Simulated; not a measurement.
**MnNi, one cell by several methods**

```
Mn Ni
1.0
     2.98000    0.00000    0.00000
     0.00000    2.98000    0.00000
     0.00000    0.00000    2.98000
Mn Ni
1 1
Direct
  0.00000 0.00000 0.00000
  0.50000 0.50000 0.50000
```

Atoms are numbered in the order listed.

Conventional cell: a = 2.980 Å, b = 2.980 Å, c = 2.980 Å, α = 90.00°, β = 90.00°, γ = 90.00°. Mn (atom 1) is surrounded by 8 Ni at 2.58 Å. Ni (atom 2) has 8 Mn at 2.58 Å as nearest neighbours.

The cell comes from COD entry 1523523, which wasn't checked; take it as a given geometry.

The magnetic state is the one reached from the start moments; no search over orders was made, so it needn't be the ground state.

All numbers are computed: DFT, PBEsol, PAW with the program's default frozen-core files, scalar-relativistic; DFT, PBEsol, all-electron LAPW, scalar-relativistic.

For PAW: a Γ-centred 12×12×12 k mesh, Fermi–Dirac smearing of 0.05 eV, cutoff 420 eV, spin-polarised from start moments Mn1 4, Ni2 1.5 μB; the PAW files were made with PBE, and the program remakes their frozen cores for this functional. LAPW targets a basis error of 1 meV/atom. The runs share mesh, smearing and spin set-up. Plane-wave (PAW) pressures include the program's estimate of the Pulay term.

Stress and pressure are positive in compression.

Levels count from the Fermi level.

| quantity | PAW | LAPW |
| --- | --- | --- |
| pressure (GPa) | -14.89 | -14.87 |
| moment of the cell (μB) | 4.487 | 4.489 |
| highest filled spin-up level at R (eV) | -1.047 | -1.052 |
| lowest empty spin-up level at R (eV) | 6.603 | 6.606 |
| highest filled spin-up level at X (eV) | -0.195 | -0.200 |
| lowest empty spin-up level at X (eV) | 14.120 | 14.087 |
| highest filled spin-up level at Γ (eV) | -0.617 | -0.620 |
| lowest empty spin-up level at Γ (eV) | 7.974 | 7.964 |

PAW's pressure differs from the LAPW value by about 0.01 GPa or less.

Of two timed runs behind this (inputs of 2 atoms), the shorter needed 7.8 s of wall time and the longer 29 s, on one thread (processor not recorded). The program was a development build.
